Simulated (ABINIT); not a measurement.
# AlPt (Pm-3m) in ABINIT: notebook

Aim: see how the results for AlPt move with the level of theory and the settings. Levels: PBEsol, RPBE, BLYP, AM05. Tasks: single point.

Everything below comes from runs of ABINIT 10.8.3 (patched build). Logs are shortened: lines on timing, memory, paths and dates and some standing lists are left out, and cuts for length are marked. The log counts tension as positive stress, the text compression.

### Step 1. Starting point

Symmetry: Pm-3m, No. 221, cubic system. Conventional cell: a = 3.092 Å, b = 3.092 Å, c = 3.092 Å, α = 90.00°, β = 90.00°, γ = 90.00°. Around Pt (site symmetry m-3m) lie 8 Al at 2.68 Å. Around Al (site symmetry m-3m) lie 8 Pt at 2.68 Å.

Measurements of this composition are mostly on another form, of space group No. 198.

### Step 2. Single point, PBEsol

Input file run.abi:

```
# Pseudopotentials
pp_dirpath "./"
pseudos "Pt.GGA_PBE-JTH.xml, Al.GGA_PBE-JTH.xml"

# Structure
acell 3*1.0 Angstrom
rprim
     3.0915460000     0.0000000000     0.0000000000
     0.0000000000     3.0915460000     0.0000000000
     0.0000000000     0.0000000000     3.0915460000
ntypat 2
znucl 78 13
natom 2
typat 1 2
xred
     0.5000000000     0.5000000000     0.5000000000
     0.0000000000     0.0000000000     0.0000000000

# Plane-wave basis
ecut 517.016339 eV
pawecutdg 38.0
pawxcdev 0

# k points
kptopt 1
ngkpt 9 9 9
nshiftk 1
shiftk 0.0 0.0 0.0

# Exchange and correlation
ixc -116133

# Bands and occupations
nband 11
occopt 3
tsmear 0.00183747

# SCF cycle
nstep 100
tolvrs 1.0e-9

# Output
iomode 3
prtwf 0
prteig 0
prtebands 0
prtden 1
prtvha 1
prtvclmb 1
prtpot 1
```

Potentials or basis: JTH PAW PBE v2.0.

Launch:

```bash
$ abinit run.abi > log 2>&1
```

run.abo:

```text
.Version 10.8.3 of ABINIT
 Symmetries : space group Pm -3 m (#221); Bravais cP (primitive cubic)
================================================================================
 Values of the parameters that define the memory need of the present run
     intxc =       0    ionmov =       0      iscf =      17    lmnmax =      18
     lnmax =       6     mgfft =      24  mpssoang =       3    mqgrid =    3001
     natom =       2  nloc_mem =       2    nspden =       1   nspinor =       1
    nsppol =       1      nsym =      48    n1xccc =       1    ntypat =       2
    occopt =       3   xclevel =       2
       mpw =         808          nfft =       13824          nkpt =          35
 PAW method is used; the additional fine FFT grid is defined by:
   mgfftf=        36    nfftf =     46656
================================================================================
================================================================================

--------------------------------------------------------------------------------
------------- Echo of variables that govern the present computation ------------
--------------------------------------------------------------------------------
 -outvars: echo values of preprocessed input variables --------
            acell      1.8897261259E+00  1.8897261259E+00  1.8897261259E+00 Bohr
              amu      1.95080000E+02  2.69815390E+01
             ecut      1.90000000E+01 Hartree
              ixc     -116133
         kptrlatt        9    0    0      0    9    0      0    0    9
          kptrlen      5.25795772E+01
            natom           2
            nband          11
            ngfft          24      24      24
          ngfftdg          36      36      36
             nkpt          35
            nstep         100
             nsym          48
           ntypat           2
           occopt           3
        pawecutdg      3.80000000E+01 Hartree
         pawxcdev           0
        prtebands           0
           prteig           0
           prtpot           1
         prtvclmb           1
           prtvha           1
            prtwf           0
            rprim      3.0915460000E+00  0.0000000000E+00  0.0000000000E+00
                       0.0000000000E+00  3.0915460000E+00  0.0000000000E+00
                       0.0000000000E+00  0.0000000000E+00  3.0915460000E+00
          spgroup         221
           tolvrs      1.00000000E-09
           tsmear      1.83747000E-03 Hartree
            typat      1  2
           useylm           1
           xangst      1.5457730000E+00  1.5457730000E+00  1.5457730000E+00
                       0.0000000000E+00  0.0000000000E+00  0.0000000000E+00
            xcart      2.9210876228E+00  2.9210876228E+00  2.9210876228E+00
                       0.0000000000E+00  0.0000000000E+00  0.0000000000E+00
             xred      5.0000000000E-01  5.0000000000E-01  5.0000000000E-01
                       0.0000000000E+00  0.0000000000E+00  0.0000000000E+00
            znucl       78.00000   13.00000

================================================================================

 chkinp: Checking input parameters for consistency.
[... 136 lines left out ...]
    1      1.54577300000000     1.54577300000000     1.54577300000000
    2      0.00000000000000     0.00000000000000     0.00000000000000

 cartesian forces (hartree/bohr) at end:
    1     -0.00000000000000    -0.00000000000000    -0.00000000000000
    2     -0.00000000000000    -0.00000000000000    -0.00000000000000
 frms,max,avg= 0.0000000E+00 0.0000000E+00   0.000E+00  0.000E+00  0.000E+00 h/b

 cartesian forces (eV/Angstrom) at end:
    1     -0.00000000000000    -0.00000000000000    -0.00000000000000
    2     -0.00000000000000    -0.00000000000000    -0.00000000000000
 frms,max,avg= 0.0000000E+00 0.0000000E+00   0.000E+00  0.000E+00  0.000E+00 e/A
 length scales=  1.889726125908  1.889726125908  1.889726125908 bohr
              =  1.000000000000  1.000000000000  1.000000000000 angstroms
 Fermi (or HOMO) energy (hartree) =   0.36880   Average Vxc (hartree)=  -0.41963
 Eigenvalues (hartree) for nkpt=  35  k points:
 kpt#   1, nband= 11, wtk=  0.00137, kpt=  0.0000  0.0000  0.0000 (reduced coord)
  -0.05450    0.16526    0.16526    0.27398    0.27398    0.27398    0.51401    0.51401
   0.51401    0.70392    0.70506
      occupation numbers for kpt#   1
   2.00000    2.00000    2.00000    2.00000    2.00000    2.00000    0.00000    0.00000
   0.00000    0.00000    0.00000
 prteigrs : prtvol=0 or 1, do not print more k-points.

--- !EnergyTerms
iteration_state     : {dtset: 1, }
comment             : Components of total free energy in Hartree
kinetic             :  8.63619646209824E+00
hartree             :  4.16812376001566E+00
xc                  : -3.92627769669514E+00
Ewald energy        : -3.05863457050046E+01
psp_core            :  1.84116601904598E+00
local_psp           : -1.27483243421795E+01
PAW spherical_terms :  3.37328425817709E+00
internal            : -2.92421772445423E+01
'-kT*entropy'       : -2.51202597521986E-04
total_energy        : -2.92424284471398E+01
total_energy_eV     : -7.95727015245583E+02
...

--- !EnergyTermsDC
iteration_state     : {dtset: 1, }
comment             : '"Double-counting" decomposition of free energy'
band_energy         :  2.66613360079235E+00
Ewald energy        : -3.05863457050046E+01
psp_core            :  1.84116601904598E+00
xc_dc               : -3.66177957496183E+00
PAW spherical_terms :  4.98672506238063E-01
internal            : -2.92421531538901E+01
'-kT*entropy'       : -2.51202597521986E-04
total_energy_dc     : -2.92424043564876E+01
total_energy_dc_eV  : -7.95726359705541E+02
...

--- !EnergyTermsWithPAWCore
iteration_state     : {dtset: 1, }
comment             : 'Components of total free energy, including PAW core contributions'
Total energy        : -1.86510883096957E+04
Total energy DC     : -1.86510882856051E+04
Total energy (eV)   : -5.07521967903031E+05
Total energy DC (eV): -5.07521967247491E+05
...

 Cartesian components of stress tensor (hartree/bohr^3)
  sigma(1 1)=  1.92502194E-04  sigma(3 2)=  0.00000000E+00
  sigma(2 2)=  1.92502194E-04  sigma(3 1)=  0.00000000E+00
  sigma(3 3)=  1.92502194E-04  sigma(2 1)=  0.00000000E+00

-Cartesian components of stress tensor (GPa)         [Pressure= -5.6636E+00 GPa]
- sigma(1 1)=  5.66361009E+00  sigma(3 2)=  0.00000000E+00
- sigma(2 2)=  5.66361009E+00  sigma(3 1)=  0.00000000E+00
- sigma(3 3)=  5.66361009E+00  sigma(2 1)=  0.00000000E+00

== END DATASET(S) ==============================================================
================================================================================

 -outvars: echo values of variables after computation  --------
            acell      1.8897261259E+00  1.8897261259E+00  1.8897261259E+00 Bohr
           etotal     -2.9242404356E+01
            fcart     -0.0000000000E+00 -0.0000000000E+00 -0.0000000000E+00
                      -0.0000000000E+00 -0.0000000000E+00 -0.0000000000E+00
            rprim      3.0915460000E+00  0.0000000000E+00  0.0000000000E+00
                       0.0000000000E+00  3.0915460000E+00  0.0000000000E+00
                       0.0000000000E+00  0.0000000000E+00  3.0915460000E+00
           strten      1.9250219408E-04  1.9250219408E-04  1.9250219408E-04
                       0.0000000000E+00  0.0000000000E+00  0.0000000000E+00
           xangst      1.5457730000E+00  1.5457730000E+00  1.5457730000E+00
                       0.0000000000E+00  0.0000000000E+00  0.0000000000E+00
             xred      5.0000000000E-01  5.0000000000E-01  5.0000000000E-01
                       0.0000000000E+00  0.0000000000E+00  0.0000000000E+00
 Calculation completed.
```

It took 13 s on 1 thread of Intel Xeon 6975P-C (Granite Rapids), shared host; peak memory 0.11 GiB.

Results:

- Free energy: -795.7264 eV
- Pressure: -5.7 GPa
- Band gap on the k mesh: none (metal or under the smearing width)
- Valence electrons inside the program's atomic spheres: Pt 8.70; Al 0.72

Caveat: the PAW data sets were made with another functional, which shifts forces and pressure a little. Spin-orbit coupling is left out, which matters for the levels of Pt.

### Step 3. Single point, RPBE

run.abi: that of step 2 with these lines changed.

```diff
@@ -30,3 +30,3 @@
 # Exchange and correlation
-ixc -116133
+ixc 15
```

Potentials or basis: JTH PAW PBE v2.0.

Launch:

```bash
$ abinit run.abi > log 2>&1
```

Run time: 10 s. Hardware: 1 thread of Intel Xeon 6975P-C (Granite Rapids), shared host; peak memory 0.11 GiB.

It converged, with:

| Property | Result |
| --- | --- |
| Free energy | -792.7155 eV |
| Pressure | 2.2 GPa |
| Band gap on the k mesh | none (metal or under the smearing width) |
| Valence electrons inside the program's atomic spheres | Pt 8.70; Al 0.71 |

Levels at points of the mesh, in eV from the Fermi level:
```tsv
k point	band 3	band 4	band 5	band 6	band 7	band 8	band 9	band 10
(0.00, 0.00, 0.00)	-5.54	-2.59	-2.59	-2.59	3.98	3.98	3.98	9.00
```

Caveat: the PAW data sets were made with another functional, which shifts forces and pressure a little.

(Continued in part 2 of 2.)
